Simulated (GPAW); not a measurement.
# Nb (Im-3m) in GPAW: a series of runs

One crystal, Nb, is run at these levels: PBEsol, r2SCAN, mBEEF, RPBE; tasks: band structure, equation of state.

Everything below comes from runs of GPAW 26.7.0. Logs are shortened: lines on timing, memory, paths and dates and some standing lists are left out, and cuts for length are marked. The log counts tension as positive stress, the text compression.

**Experimental background.**

“Pressure effects on the electronic structure and superconductivity of (TaNb)0.67(HfZrTi)0.33 high entropy alloy”, 2019, arxiv:1910.08312 quotes, for a bulk crystal of Nb: bulk modulus 169 GPa.

The runs below are set against these values where they give the same quantity.

## 1. The crystal as given

Symmetry: Im-3m, No. 229, cubic system. The conventional cell has a = 3.328 Å, b = 3.328 Å, c = 3.328 Å, α = 90.00°, β = 90.00°, γ = 90.00°. Nb (site symmetry m-3m) is surrounded by 8 Nb at 2.88 Å.

## 2. Band structure, PBEsol, spin-orbit coupling, no magnetisation

Input file run.py:

```python
import numpy as np
from ase.dft.bandgap import bandgap
from ase.io import read, write
from ase.units import GPa
from gpaw import GPAW, PW, setup_paths
from gpaw.spinorbit import soc_eigenstates

setup_paths.insert(0, '.')

atoms = read('Nb.cif')

calc = GPAW(mode=PW(600),
            xc='PBEsol',
            kpts={'size': (11, 11, 11), 'gamma': True},
            occupations={'name': 'fermi-dirac', 'width': 0.05},
            nbands=15,
            convergence={'density': 1e-05, 'energy': 1e-05},
            maxiter=150,
            txt='gpaw.txt')
atoms.calc = calc
energy = atoms.get_potential_energy()
forces = atoms.get_forces()
stress = atoms.get_stress()
calc.write('gs.gpw')
write('result.traj', atoms)
print(f'Energy: {energy:.6f} eV')
print('Forces (eV/A):')
print(forces.round(4))
print('Stress (GPa):', (stress / GPa).round(3))
print('Fermi level:', round(calc.get_fermi_level(), 4), 'eV')
print(f'Gap: {bandgap(calc)[0]:.4f} eV, direct: {bandgap(calc, direct=True)[0]:.4f} eV')

path = atoms.cell.bandpath('GHNGPH,PN', npoints=100, eps=1e-4)
bs_calc = calc.fixed_density(kpts=path, symmetry='off', nbands=23,
                             convergence={'bands': 'CBM+6.0', 'eigenstates': 1e-6}, txt='bands.txt')
bs = bs_calc.band_structure()
bs.write('bs.json')
print(f'Gap on the path: {bandgap(bs_calc)[0]:.4f} eV')

soc = soc_eigenstates(bs_calc, theta=54.7, phi=45)
np.savetxt('soc_bands.dat', soc.eigenvalues(), fmt='%.4f')
mesh = soc_eigenstates('gs.gpw', theta=54.7, phi=45)
np.savetxt('soc_mesh.dat', mesh.eigenvalues(), fmt='%.4f')
print('Fermi level with spin-orbit coupling:', round(mesh.fermi_level, 4), 'eV')
```

Input file Nb.cif:

```cif
data_Nb
_cell_length_a 2.88204594
_cell_length_b 2.88204594
_cell_length_c 2.88204594
_cell_angle_alpha 109.47122063
_cell_angle_beta 109.47122063
_cell_angle_gamma 109.47122063
_space_group_name_H-M_alt 'P1'
_space_group_name_Hall 'P 1'
_space_group_IT_number 1
loop_
_space_group_symop_operation_xyz
'x,y,z'
loop_
_atom_site_label
_atom_site_type_symbol
_atom_site_symmetry_multiplicity
_atom_site_Wyckoff_symbol
_atom_site_fract_x
_atom_site_fract_y
_atom_site_fract_z
_atom_site_occupancy
Nb1 Nb 1 a 0.0000000000 0.0000000000 0.0000000000 1
```

Potentials or basis: PAW data sets generated in the run's folder for this functional, pw.

On the command line:

```
> gpaw-setup -f PBEsol Nb
> OMP_NUM_THREADS=1 python run.py
```

gpaw.txt:

```text
__  _  _
 | _ |_)|_||  |
 |__||  | ||/\| - 26.7.0

Input parameters:
  mode=PW(ecut=600.0),
  convergence={'density': 1e-05, 'energy': 1e-05},
  kpts=MonkhorstPack(size=(11, 11, 11), gamma=True),
  maxiter=150,
  nbands=15,
  occupations=Occupations(name='fermi-dirac', width=0.05),
  xc=XC(name='PBEsol')

Diagonalizing LCAO Hamiltonian
Converting LCAO to pw mode

       Nb

Atoms  # Å, Bohr magnetons
|   | symbol |        x |        y |        z |    initial magnetic moments |
|---|--------|----------|----------|----------|-----------------------------|
| 0 |     Nb | 0.000000 | 0.000000 | 0.000000 | ( 0.0000,  0.0000,  0.0000) |

Unit cell  # Å
| periodic |         x |         y |        z |  lengths |     angles |
|----------|-----------|-----------|----------|----------|------------|
|      yes |  2.882046 |  0.000000 | 0.000000 | 2.882046 | 109.471221 |
|      yes | -0.960682 |  2.717219 | 0.000000 | 2.882046 | 109.471221 |
|      yes | -0.960682 | -1.358609 | 2.353181 | 2.882046 | 109.471221 |

Number of symmetries: 48
Symmetry operations  # r_c * U_cc + t_c -> r_c
|    | kind |            matrix            |
|----|------|------------------------------|
|  0 |  σ   |  1, 1, 1,  0, 0,-1,  0,-1, 0 |
|  1 |  C4  |  1, 1, 1,  0, 0,-1, -1, 0, 0 |
|  2 |  C2  |  1, 1, 1,  0,-1, 0,  0, 0,-1 |
|  3 |  S6  |  1, 1, 1,  0,-1, 0, -1, 0, 0 |
|  4 |  S6  |  1, 1, 1, -1, 0, 0,  0, 0,-1 |
|  5 |  C4  |  1, 1, 1, -1, 0, 0,  0,-1, 0 |
|  6 |  E   |  1, 0, 0,  0, 1, 0,  0, 0, 1 |
|  7 |  σ   |  1, 0, 0,  0, 1, 0, -1,-1,-1 |
|  8 |  σ   |  1, 0, 0,  0, 0, 1,  0, 1, 0 |
|  9 |  C3  |  1, 0, 0,  0, 0, 1, -1,-1,-1 |
| 10 |  C3  |  1, 0, 0, -1,-1,-1,  0, 1, 0 |
| 11 |  σ   |  1, 0, 0, -1,-1,-1,  0, 0, 1 |
| 12 |  σ   |  0, 1, 0,  1, 0, 0,  0, 0, 1 |
| 13 |  C2  |  0, 1, 0,  1, 0, 0, -1,-1,-1 |
| 14 |  C3  |  0, 1, 0,  0, 0, 1,  1, 0, 0 |
| 15 |  S4  |  0, 1, 0,  0, 0, 1, -1,-1,-1 |
| 16 |  S4  |  0, 1, 0, -1,-1,-1,  1, 0, 0 |
| 17 |  C3  |  0, 1, 0, -1,-1,-1,  0, 0, 1 |
| 18 |  C3  |  0, 0, 1,  1, 0, 0,  0, 1, 0 |
| 19 |  S4  |  0, 0, 1,  1, 0, 0, -1,-1,-1 |
| 20 |  σ   |  0, 0, 1,  0, 1, 0,  1, 0, 0 |
| 21 |  C3  |  0, 0, 1,  0, 1, 0, -1,-1,-1 |
| 22 |  C2  |  0, 0, 1, -1,-1,-1,  1, 0, 0 |
| 23 |  S4  |  0, 0, 1, -1,-1,-1,  0, 1, 0 |
| 24 |  C4  |  0, 0,-1,  1, 1, 1,  0,-1, 0 |
| 25 |  σ   |  0, 0,-1,  1, 1, 1, -1, 0, 0 |
| 26 |  S6  |  0, 0,-1,  0,-1, 0,  1, 1, 1 |
| 27 |  C2  |  0, 0,-1,  0,-1, 0, -1, 0, 0 |
| 28 |  C4  |  0, 0,-1, -1, 0, 0,  1, 1, 1 |
| 29 |  S6  |  0, 0,-1, -1, 0, 0,  0,-1, 0 |
| 30 |  S6  |  0,-1, 0,  1, 1, 1,  0, 0,-1 |
| 31 |  C4  |  0,-1, 0,  1, 1, 1, -1, 0, 0 |
| 32 |  C4  |  0,-1, 0,  0, 0,-1,  1, 1, 1 |
| 33 |  S6  |  0,-1, 0,  0, 0,-1, -1, 0, 0 |
| 34 |  σ   |  0,-1, 0, -1, 0, 0,  1, 1, 1 |
| 35 |  C2  |  0,-1, 0, -1, 0, 0,  0, 0,-1 |
| 36 |  C2  | -1, 0, 0,  1, 1, 1,  0, 0,-1 |
| 37 |  S6  | -1, 0, 0,  1, 1, 1,  0,-1, 0 |
| 38 |  S6  | -1, 0, 0,  0, 0,-1,  1, 1, 1 |
| 39 |  C2  | -1, 0, 0,  0, 0,-1,  0,-1, 0 |
| 40 |  C2  | -1, 0, 0,  0,-1, 0,  1, 1, 1 |
| 41 |  i   | -1, 0, 0,  0,-1, 0,  0, 0,-1 |
| 42 |  S4  | -1,-1,-1,  1, 0, 0,  0, 1, 0 |
| 43 |  C3  | -1,-1,-1,  1, 0, 0,  0, 0, 1 |
| 44 |  C3  | -1,-1,-1,  0, 1, 0,  1, 0, 0 |
| 45 |  σ   | -1,-1,-1,  0, 1, 0,  0, 0, 1 |
| 46 |  S4  | -1,-1,-1,  0, 0, 1,  1, 0, 0 |
| 47 |  C2  | -1,-1,-1,  0, 0, 1,  0, 1, 0 |

BZ-sampling:
  Number of BZ points: 1331
  Number of IBZ points: 56

  Monkhorst-Pack size: [11, 11, 11]
  Monkhorst-Pack shift: [0, 0, 0]

K-points  # in reciprocal-cell coordinates
|     |                                coordinates |     weight |
|-----|--------------------------------------------|------------|
|   0 | (  0.00000000,   0.00000000,   0.00000000) | 0.00075131 |
|   1 | (  0.09090909,   0.00000000,   0.00000000) | 0.00901578 |
|   2 | (  0.09090909,   0.09090909,  -0.09090909) | 0.00450789 |
|   3 | (  0.18181818,   0.00000000,  -0.09090909) | 0.01803156 |
|   4 | (  0.18181818,   0.00000000,   0.00000000) | 0.00901578 |
|   5 | (  0.18181818,   0.09090909,  -0.09090909) | 0.01803156 |
|   6 | (  0.18181818,   0.18181818,  -0.18181818) | 0.00450789 |
|   7 | (  0.27272727,  -0.09090909,  -0.09090909) | 0.00601052 |
|   8 | (  0.27272727,   0.00000000,  -0.09090909) | 0.03606311 |
|   9 | (  0.27272727,   0.00000000,   0.00000000) | 0.00901578 |
| ... |                                            |            |
|  55 | (  0.45454545,   0.45454545,   0.45454545) | 0.00601052 |

Plane wave coefficients: 629
Cutoff: 600.0 eV

Spin-components: 1 (collinear spins)
Bands:           15
Projectors:      6
Spin-degeneracy: 2
Datatype:        complex128

Parallelization:
  kpt:    1
  domain: 1
  band:   1

Density:
  Valence electrons: 13.0
  Components: 1
  Grid points: [18 18 18]
  Charge: 0.0  # |e|

Potential:
  Grid points: [18 18 18]

species:
  Nb:
    name:    Niobium
    Z:       41.0
    valence: 13
    core:    28
    charge:  0.0  # [|e|]
    compensation charges:
      type: gauss
      rc: 0.40  # [Å]
      lmax: 2
    cutoffs:
      filter: 2.35  # [Å]
      core: 1.51  # [Å]
    projectors
    | kind |    occ | energy [eV] | rcut [Å] |
    |------|--------|-------------|----------|
    |   4s |  2.000 |     -58.318 |    1.323 |
    |   5s |  1.000 |      -4.011 |    1.323 |
    |   4p |  6.000 |     -34.497 |    1.323 |
    |   5p |  0.000 |      -1.086 |    1.323 |
    |   4d |  4.000 |      -3.056 |    1.244 |
    |    d |        |      24.155 |    1.244 |

    Using partial waves for Nb as LCAO basis

Reference energy: -103848.611998  # eV

eigensolver:
  PPCG
  Converge bands: occupied
  niter=2

density mixing:
  MSR1-Mixer
  Pratt-step length: 0.05
  Maximum mixing coefficient: 0.75
  Old densities: 10
  SVD Regularization: 0.005
  Good broyden scale: 1.0
  Trust region scale: 1.0
  Backstep threshold: 4.0
  History deletion threshold: 6.0
  Fourier metric: weight=20.0, sigma=0.015

occupation numbers:
  Fermi-Dirac:
    width: 0.0500  # eV

poisson solver:
  ecut: 4800.0  # eV

xc functional:
  name: PBEsol with 2 nearest neighbor stencil

convergence criteria:
- Maximum integral of absolute [dens]ity change: 1e-05 electrons / valence electron
- Maximum [total energy] change in last 3 cyles: 1e-05 eV / valence electron
- Maximum integral of absolute [eigenst]ate change: 4e-08 eV^2 / valence electron
maximum number of iterations: 150

SCF iterations
|iter     | |      energy | eigst |  dens |
|---------|-|-------------|-------|-------|
|iter:   1| |  -11.731568 | +0.01 |       |
|iter:   2| |  -11.615533 | -2.63 | -1.01 |
|iter:   3| |  -11.052747 | -1.51 | -1.04 |
|iter:   4| |  -11.050351 | -3.22 | -1.81 |
|iter:   5| |  -11.050367 | -4.23 | -2.16 |
|iter:   6| |  -11.050365c| -6.36 | -3.53 |
|iter:   7| |  -11.050367c| -7.60c| -3.99 |
|iter:   8| |  -11.050367c| -8.50c| -5.11c|

Converged in 8 steps
Energy contributions relative to reference atoms: (reference = -103848.611998)

Energy contributions:
  Kinetic:          -4.328010
  Coulomb:          -0.706316
  Zero:             -0.046556
  External:          0.000000
  Xc:               -5.962228
  Entropy:          -0.014514
  Spinorbit:         0.000000
  ----------------------------
  Free energy:     -11.057624
  Extrapolated:    -11.050367

dipole moment: (-3.523429, -4.982881, -8.630603)  # |e|*Ang

Fermi level: 10.851
Eigenvalues  # (at kpt = [0.000, 0.000, 0.000])
| band index |      eig [eV] | occ [0-2] |
|------------|---------------|-----------|
|          0 |       -43.426 |     2.000 |
|          1 |       -18.840 |     2.000 |
|          2 |       -18.840 |     2.000 |
|          3 |       -18.840 |     2.000 |
|          4 |         5.006 |     2.000 |
|          5 |        11.259 |     0.001 |
|          6 |        11.259 |     0.001 |
|          7 |        11.259 |     0.001 |
|          8 |        14.076 |     0.000 |
|          9 |        14.076 |     0.000 |
|         10 |        25.245 |     0.000 |
|         11 |        25.245 |     0.000 |
|         12 |        25.245 |     0.000 |
|        ... |               |           |
|         14 |        35.511 |     0.000 |

No gap
No difference between direct/indirect transitions

Forces  # eV/Ang
|        x |        y |        z |
|----------|----------|----------|
| -0.00000 | -0.00000 | -0.00000 |  # Nb   0

Stress tensor  # eV/Ang^3
|         x |         y |         z |
|-----------|-----------|-----------|
|  0.052745 | -0.000000 | -0.000000 |
| -0.000000 |  0.052745 | -0.000000 |
| -0.000000 | -0.000000 |  0.052745 |

# Writing to gs.gpw (mode='')
```

It took 31 s on 1 thread of Arm Neoverse V1, shared host; peak memory 0.24 GiB.

What came out:

```
Free energy             : -11.0576 eV
Pressure                : -8.5 GPa
Band gap along the path : none (metal or under the smearing width)
```

Levels at the corners of the path, in eV from the Fermi level:
```
point  band 8  band 9  band 10  band 11  band 12  band 13  band 14  band 15  band 16  band 17
    Γ  -28.92   -5.84    -5.84     0.37     0.37     0.37     0.37     0.48     0.48     3.23
    H  -29.84   -3.55    -3.55    -3.55    -3.55     5.45     5.45     5.45     5.45     5.62
    N  -29.10   -3.58    -3.58    -1.55    -1.55     2.20     2.20     3.25     3.25     3.91
    Γ  -28.92   -5.84    -5.84     0.37     0.37     0.37     0.37     0.48     0.48     3.23
    P  -29.60   -1.15    -1.15    -0.99    -0.99    -0.99    -0.99     4.04     4.04     4.04
    H  -29.84   -3.55    -3.55    -3.55    -3.55     5.45     5.45     5.45     5.45     5.62
    P  -29.60   -1.15    -1.15    -0.99    -0.99    -0.99    -0.99     4.04     4.04     4.04
    N  -29.10   -3.58    -3.58    -1.55    -1.55     2.20     2.20     3.25     3.25     3.91
```

Caveat: spin-orbit coupling was added after a scalar SCF, so levels and gaps hold it while energy, forces, pressure and moments don't; this program's spin-orbit splittings come out too wide for heavy elements.

[end of part 1 of 2]
